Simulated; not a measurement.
# AgPt3 (Pm-3m): a series of runs

Runs on AgPt3. Level: r2SCAN. Tasks: single point, equation of state.

Program: an electronic-structure code. These are calculated values, not measurements. Logs are shortened: lines on timing, memory, paths and dates and some standing lists are left out, and cuts for length are marked.

### 1 The structure

Symmetry: Pm-3m, No. 221, cubic system. The conventional cell has a = 3.900 Å, b = 3.900 Å, c = 3.900 Å, α = 90.00°, β = 90.00°, γ = 90.00°. Pt (site symmetry 4/mmm) is surrounded by 8 Pt at 2.76 Å and 4 Ag at 2.76 Å. Ag (site symmetry m-3m) has 12 Pt at 2.76 Å as nearest neighbours.

### 2 Single point, r2SCAN, 13.94 Å³/atom (volume scaled by 0.94)

Input file input.yaml:

```yaml
crystal:
  lattice:
    - [3.820385824, 0.0, 0.0]
    - [0.0, 3.820385824, 0.0]
    - [0.0, 0.0, 3.820385824]
  atoms:
    - { symbol: Pt, position: [0.5, 0.5, 0.0] }
    - { symbol: Pt, position: [0.5, 0.0, 0.5] }
    - { symbol: Pt, position: [0.0, 0.5, 0.5] }
    - { symbol: Ag, position: [0.0, 0.0, 0.0] }
hamiltonian:
  xc: r2scan
  pseudopotentials: { kind: paw }
kpoints:
  mp_grid: { grid: [7, 7, 7] }
scf:
  occupations: { method: fermi_dirac, width: 0.05 }
output:
  forces: true
  stress: true
  eigenvalues: true
```

Potentials or basis: built-in PAW.

The run is started by

```console
> dft run input.yaml --threads 2 --pin off --max-ram 5632MiB --backend cpu --events-out ev --progress --plain --runs-dir out
```

The program printed:

```text
Warning: RAYON_NUM_THREADS=2 ignored (pool sized by the plan → 2); use --threads N
Engine: dft, aarch64-unknown-linux-gnu
Pseudopotentials: kind: paw
Pseudopotential: Pt, paw, valence charge 18, recommended cutoff 500 eV (meta_gga), Pt.paw
Pseudopotential: Ag, paw, valence charge 19, recommended cutoff 500 eV (meta_gga), Ag.paw
Functional definition: r2SCAN
  parameter k0 = 0.174
  parameter k1 = 0.065
  parameter a1 = 4.9479
  exchange = r2scan_x(k0 = k0, k1 = k1, a1 = a1)
  correlation = r2scan_c
Crystal: 4 atoms, lattice volume = 55.760 Å³
Basis set: ecut = 500 eV, 1365 PW (Γ), exchange–correlation on 120×120×120 points (64 copies of the dense FFT grid, shifted against one another)
Bands: 44, of which v1, the nominal top of the filled ones, is band 37 counted from 1 (36 counted from 0)
Symmetry: 48 space group operations
Space group: Pm-3m (ITA 221), of the structure as read, at distance tolerance 3.8e-5 Å
k-points: 20 of 343
Non-local potential: Pt, projectors of the file, l = 0: 3, l = 1: 2, l = 2: 2, l = 3: 1
Non-local potential: Ag, projectors of the file, l = 0: 3, l = 1: 2, l = 2: 2, l = 3: 1
PAW form: soft (Blöchl's): semilocal exchange-correlation on the pseudo side does not see the compensation charge
PAW frozen core: Pt, regenerated for the run's functional (the file was generated under x = pbe(κ = 0.804, μ = 0.2195149727645171), c = pbe(β = 0.06672455060314922))
PAW frozen core: Ag, regenerated for the run's functional (the file was generated under x = pbe(κ = 0.804, μ = 0.2195149727645171), c = pbe(β = 0.06672455060314922))
PAW one-centre angular grid: Pt, 590 points (default); XC on 160 Gauss nodes
PAW one-centre angular grid: Ag, 590 points (default); XC on 160 Gauss nodes
Initial density: superposition of atomic densities (neutral atoms: chi_scale 0, normalization atom), corrected by the library's trained network
Initial wavefunctions: pseudopotential atomic-orbital guess
Functional: x = r2scan, c = r2scan; τ floored in thin density (d = 2e-4 eV/Å³)
SCF iter   1: F=—  HF=-45213.684042 eV  |F-HF|=—  |Δ(HF+E_count)|=         —  Δρ=1.61e-2  dr2=1.28e-1  dr2_τ=6.14e-2  ethr=1.77e-3  ⟨swp⟩=6.6  Hψ=3173  notcnv=0  defer=2
preconditioner: auto → Resta (q_TF=auto, 2.854 Å⁻¹)  ε∞=9.5  [insulator: Δε(μ)=0.127 eV  Ē_g=10.897 eV  σ=0.050 eV  W_gap=0.56  n_scr=26 (ndim 8)  ℏωp=31.8 eV  f_vac=0.000  D(μ)=1.99/eV (n_scr^D=18)  ε∞_Penn≈9.5]
SCF iter   2: F=—  HF=-45213.695000 eV  |F-HF|=—  |Δ(HF+E_count)|=   1.10e-2  Δρ=7.26e-3  dr2=2.14e-2  dr2_τ=3.90e-3  ethr=1.75e-4  ⟨swp⟩=2.0  Hψ=1422  notcnv=0  defer=34
SCF iter   3: F=—  HF=-45213.695994 eV  |F-HF|=—  |Δ(HF+E_count)|=   9.94e-4  Δρ=2.18e-3  dr2=1.49e-3  dr2_τ=1.69e-4  ethr=2.94e-5  ⟨swp⟩=2.0  Hψ=1324  notcnv=0  defer=34
SCF iter   4: F=—  HF=-45213.696641 eV  |F-HF|=—  |Δ(HF+E_count)|=   6.47e-4  Δρ=6.92e-4  dr2=1.90e-4  dr2_τ=1.88e-5  ethr=2.05e-6  ⟨swp⟩=2.0  Hψ=1129  notcnv=0  defer=34
SCF iter   5: F=—  HF=-45213.696709 eV  |F-HF|=—  |Δ(HF+E_count)|=   6.77e-5  Δρ=2.13e-4  dr2=1.93e-5  dr2_τ=1.48e-6  ethr=2.60e-7  ⟨swp⟩=2.0  Hψ=1490  notcnv=0  defer=34
SCF iter   6: F=—  HF=-45213.696728 eV  |F-HF|=—  |Δ(HF+E_count)|=   1.93e-5  Δρ=6.41e-5  dr2=1.69e-6  dr2_τ=2.55e-7  ethr=2.65e-8  ⟨swp⟩=2.0  Hψ=1252  notcnv=0  defer=34
SCF iter   7: F=-45213.696729 eV  HF=-45213.696729 eV  |F-HF|=4.23e-8  |Δ(HF+E_count)|=   1.57e-7  Δρ=1.44e-5  dr2=9.27e-8  dr2_τ=2.72e-9  ethr=1.37e-10  ⟨swp⟩=7.2  Hψ=4053  notcnv=0
SCF 1 converged in 7 iterations: F = -45213.696729 eV  dr2 = 9.27e-8
SCF converged after 7 iterations
Free energy (F): -45213.696729 eV
Harris-Foulkes:  -45213.696729 eV  (|F-HF|=4.23e-8)
Internal energy: -45213.678702 eV  (E = F + TS)
E sigma→0 (E₀):  -45213.687715 eV
Entropy (-TS):   -0.018027 eV (-4.507 meV/atom)
Fermi energy:    24.657054 eV
--- Per-component energies (eV) ---
  E_band       = -490.543426
  E_kinetic    = 2459.184967
  E_local      = -5978.064633  (includes V_loc(G=0)·N_el)
  E_nonlocal   = 688.369274
  E_hartree    = 2431.765349
  E_xc         = -935.887215
  E_vxc        = -1285.580148  (∫ρ·V_xc dr)
  E_paw        = -32363.297644  (= ΣΔE_a)
  E_vpaw       = -1321.904729  (= ΣTr[D̂ρ^β])
  E_aug_tail   = 0.000583  (compensation charges beyond the density's cutoff)
  E_vtau       = 83.921489  (kinetic-family band-sum trace: ∫τ·v_τ [+ j·A + Jᵃ·Aᵃ] dr)
  E_ewald      = -11514.545589
  E_core_change = -1.203794  (= ΣΔE_core)
  E_smearing   = -0.018027  (= −TS)
  E_closure    = -0.000000  (closes the sum)
  Σ components = -45213.696729   (vs F -45213.696729, Δ=0.00e0)
--- Forces (eV/Å), atoms counted from 1 ---
  atom   1  Pt     0.00000000    -0.00000000     0.00000000
  atom   2  Pt     0.00000000    -0.00000000    -0.00000000
  atom   3  Pt     0.00000000    -0.00000000     0.00000000
  atom   4  Ag    -0.00000000    -0.00000000    -0.00000000
  max |Σ_I F_I| component: 3.71e-28 eV/Å
--- Stress (GPa, compression-positive) ---
       34.395291      -0.000000       0.000000
       -0.000000      34.395291       0.000000
        0.000000       0.000000      34.395291
  P = ⅓ Tr σ = 34.3953 GPa (343.953 kbar)
--- Band table (eV; the first three rows and the last of 20) ---
  k-point 0: bands = ["-75.9499", "-75.8938", "-75.8938", "-70.1854", "-32.8289", "-32.8289", "-32.8289", "-29.8388", "-29.8388", "-29.8388", "-29.5140", "-29.5140", "-29.5140", "-29.3778", "-29.3778", "-29.3778", "13.8699", "16.5793", "16.5793", "16.7337", "17.0097", "17.0097", "17.0097", "19.9057", "19.9057", "19.9057", "21.7830", "21.7830", "23.8240", "23.8240", "23.8240", "23.9541", "23.9541", "24.8829", "25.4830", "25.4830", "25.4830", "26.6608", "26.6608", "26.6608", "34.4842", "34.4842", "36.1454", "36.8978"]
  k-point 1: bands = ["-75.9474", "-75.8963", "-75.8938", "-70.1854", "-32.8282", "-32.8282", "-32.8280", "-29.8273", "-29.8273", "-29.8188", "-29.5177", "-29.5177", "-29.5151", "-29.4027", "-29.3871", "-29.3871", "14.1672", "16.7215", "16.7802", "16.9324", "17.1261", "17.1933", "17.1933", "19.7357", "20.0364", "20.0364", "21.5805", "21.8359", "23.0650", "23.0650", "23.6263", "23.8059", "23.8639", "24.5499", "24.5499", "24.6101", "25.3927", "25.4838", "28.1738", "28.1738", "34.1584", "34.5424", "36.8509", "36.8509"]
  k-point 2: bands = ["-75.9407", "-75.9029", "-75.8938", "-70.1855", "-32.8264", "-32.8264", "-32.8258", "-29.7985", "-29.7985", "-29.7617", "-29.5290", "-29.5290", "-29.5175", "-29.4707", "-29.4083", "-29.4083", "15.0050", "17.0357", "17.2989", "17.4601", "17.4785", "17.7326", "17.7326", "19.2817", "20.3441", "20.3441", "21.0426", "21.6616", "21.6616", "21.9833", "22.7444", "23.2156", "23.4797", "23.5184", "23.5184", "23.7695", "24.0634", "25.4857", "30.3389", "30.3389", "33.5590", "33.7843", "36.0266", "36.0266"]
  k-point 19: bands = ["-75.9142", "-75.9114", "-75.9114", "-70.1854", "-32.8340", "-32.8340", "-32.8327", "-30.0192", "-29.7297", "-29.7258", "-29.7258", "-29.4618", "-29.4618", "-29.3651", "-29.3651", "-29.3634", "16.4188", "16.5416", "16.5416", "17.1487", "19.2809", "19.2809", "19.6270", "19.8536", "19.8536", "20.2646", "20.2646", "20.4761", "22.3246", "22.7271", "22.7271", "23.2768", "23.5849", "23.5849", "24.1041", "24.1041", "24.9470", "25.3216", "25.8970", "25.8970", "31.0632", "31.0632", "31.8210", "33.2983"]
```

Run time: 4 s. Hardware: 2 threads of Arm Neoverse V1, shared host; peak memory 0.46 GiB.

Results:

- Free energy: -45213.6967 eV
- Pressure: 34.4 GPa
- Band gap on the k mesh: none (metal or under the smearing width)

Caveat: the PAW data sets come from PBE, with cores solved anew for the run's functional, which leaves a small shift of forces and pressure.

### 3 Single point, r2SCAN, 14.24 Å³/atom (volume scaled by 0.96)

Changes to input.yaml since step 2:

```diff
@@ -2,5 +2,5 @@
   lattice:
-    - [3.820385824, 0.0, 0.0]
-    - [0.0, 3.820385824, 0.0]
-    - [0.0, 0.0, 3.820385824]
+    - [3.847290836, 0.0, 0.0]
+    - [0.0, 3.847290836, 0.0]
+    - [0.0, 0.0, 3.847290836]
   atoms:
```

Potentials or basis: built-in PAW.

The run is started by

```console
> dft run input.yaml --threads 2 --pin off --max-ram 5632MiB --backend cpu --events-out ev --progress --plain --runs-dir out
```

Wall time 4.1 s (2 threads of Arm Neoverse V1, shared host); peak memory 0.47 GiB.

The run converged. Its results:

```
Free energy            : -45213.9214 eV
Pressure               : 26.4 GPa
Band gap on the k mesh : none (metal or under the smearing width)
```

Caveat: the PAW data sets come from PBE, with cores solved anew for the run's functional, which leaves a small shift of forces and pressure.

### 4 Single point, r2SCAN, 14.53 Å³/atom (volume scaled by 0.98)

Changes to input.yaml since step 3:

```diff
@@ -2,5 +2,5 @@
   lattice:
-    - [3.847290836, 0.0, 0.0]
-    - [0.0, 3.847290836, 0.0]
-    - [0.0, 0.0, 3.847290836]
+    - [3.8738247147, 0.0, 0.0]
+    - [0.0, 3.8738247147, 0.0]
+    - [0.0, 0.0, 3.8738247147]
   atoms:
@@ -21 +21,5 @@
   eigenvalues: true
+  write_density: true
+  write_potential: true
+  elf: true
+  volumetric_format: npy
```

The run is started by

```console
> dft run input.yaml --threads 2 --pin off --max-ram 5632MiB --backend cpu --events-out ev --progress --plain --runs-dir out
```

Run time: 5.4 s. Hardware: 2 threads of Arm Neoverse V1, shared host; peak memory 0.48 GiB.

The run converged. Its results:

```yaml
Free_energy: -45214.0906 eV
Pressure: 19.4 GPa
Band_gap_on_the_k_mesh: none (metal or under the smearing width)
```

Caveat: the PAW data sets come from PBE, with cores solved anew for the run's functional, which leaves a small shift of forces and pressure.

### 5 Single point, r2SCAN, 14.83 Å³/atom

Changes to input.yaml since step 4:

```diff
@@ -2,5 +2,5 @@
   lattice:
-    - [3.8738247147, 0.0, 0.0]
-    - [0.0, 3.8738247147, 0.0]
-    - [0.0, 0.0, 3.8738247147]
+    - [3.9, 0.0, 0.0]
+    - [0.0, 3.9, 0.0]
+    - [0.0, 0.0, 3.9]
   atoms:
@@ -21,5 +21 @@
   eigenvalues: true
-  write_density: true
-  write_potential: true
-  elf: true
-  volumetric_format: npy
```

The run is started by

```console
> dft run input.yaml --threads 2 --pin off --max-ram 5632MiB --backend cpu --events-out ev --progress --plain --runs-dir out
```

It took 4.3 s on 2 threads of Arm Neoverse V1, shared host; peak memory 0.48 GiB.

It converged, with:

```
Free energy            : -45214.2106 eV
Pressure               : 13.2 GPa
Band gap on the k mesh : none (metal or under the smearing width)
```

Caveat: the PAW data sets come from PBE, with cores solved anew for the run's functional, which leaves a small shift of forces and pressure.

### 6 Single point, r2SCAN, 15.13 Å³/atom (volume scaled by 1.02)

Changes to input.yaml since step 5:

```diff
@@ -2,5 +2,5 @@
   lattice:
-    - [3.9, 0.0, 0.0]
-    - [0.0, 3.9, 0.0]
-    - [0.0, 0.0, 3.9]
+    - [3.9258285673, 0.0, 0.0]
+    - [0.0, 3.9258285673, 0.0]
+    - [0.0, 0.0, 3.9258285673]
   atoms:
@@ -21 +21,5 @@
   eigenvalues: true
+  write_density: true
+  write_potential: true
+  elf: true
+  volumetric_format: npy
```

Potentials or basis: built-in PAW.

The run is started by

```console
> dft run input.yaml --threads 2 --pin off --max-ram 5632MiB --backend cpu --events-out ev --progress --plain --runs-dir out
```

Wall time 5.4 s (2 threads of Arm Neoverse V1, shared host); peak memory 0.48 GiB.

The run converged. Its results:

```
Free energy            : -45214.2873 eV
Pressure               : 7.6 GPa
Band gap on the k mesh : none (metal or under the smearing width)
```

Caveat: the PAW data sets come from PBE, with cores solved anew for the run's functional, which leaves a small shift of forces and pressure.

### 7 Single point, r2SCAN, 15.42 Å³/atom (volume scaled by 1.04)

Changes to input.yaml since step 6:

```diff
@@ -2,5 +2,5 @@
   lattice:
-    - [3.9258285673, 0.0, 0.0]
-    - [0.0, 3.9258285673, 0.0]
-    - [0.0, 0.0, 3.9258285673]
+    - [3.9513216749, 0.0, 0.0]
+    - [0.0, 3.9513216749, 0.0]
+    - [0.0, 0.0, 3.9513216749]
   atoms:
@@ -21,5 +21 @@
   eigenvalues: true
-  write_density: true
-  write_potential: true
-  elf: true
-  volumetric_format: npy
```

The run is started by

```console
> dft run input.yaml --threads 2 --pin off --max-ram 5632MiB --backend cpu --events-out ev --progress --plain --runs-dir out
```

Wall time 4.4 s (2 threads of Arm Neoverse V1, shared host); peak memory 0.48 GiB.

Results (log left out):

```yaml
Free_energy: -45214.3255 eV
Pressure: 2.8 GPa
Band_gap_on_the_k_mesh: none (metal or under the smearing width)
```

Caveat: the PAW data sets come from PBE, with cores solved anew for the run's functional, which leaves a small shift of forces and pressure.

### 8 Single point, r2SCAN, 15.72 Å³/atom (volume scaled by 1.06)

Changes to input.yaml since step 7:

```diff
@@ -2,5 +2,5 @@
   lattice:
-    - [3.9513216749, 0.0, 0.0]
-    - [0.0, 3.9513216749, 0.0]
-    - [0.0, 0.0, 3.9513216749]
+    - [3.9764900074, 0.0, 0.0]
+    - [0.0, 3.9764900074, 0.0]
+    - [0.0, 0.0, 3.9764900074]
   atoms:
```

The run is started by

```console
> dft run input.yaml --threads 2 --pin off --max-ram 5632MiB --backend cpu --events-out ev --progress --plain --runs-dir out
```

Run time: 4.4 s. Hardware: 2 threads of Arm Neoverse V1, shared host; peak memory 0.48 GiB.

It converged, with:

```yaml
Free_energy: -45214.3297 eV
Pressure: -1.5 GPa
Band_gap_on_the_k_mesh: none (metal or under the smearing width)
```

Caveat: the PAW data sets come from PBE, with cores solved anew for the run's functional, which leaves a small shift of forces and pressure.

### 9 Equation of state, r2SCAN

Potentials or basis: built-in PAW.

No new run: the results of the series are fitted here.

What came out:

```yaml
Equilibrium_volume: 15.61 Å³/atom
Bulk_modulus: 224 GPa
Pressure_derivative_of_the_bulk_modulus: 5.4
```

Energy against volume, from the lowest point:
```
volume (Å³/atom)  energy (meV/atom)
          13.940             158.25
          14.237             102.09
          14.533              59.79
          14.830              29.77
          15.126              10.61
          15.423               1.06
          15.720               0.00
```

Caveat: the PAW data sets were made with another functional, which shifts forces and pressure a little. The run has no spin-orbit coupling, so splittings on Pt are missing.
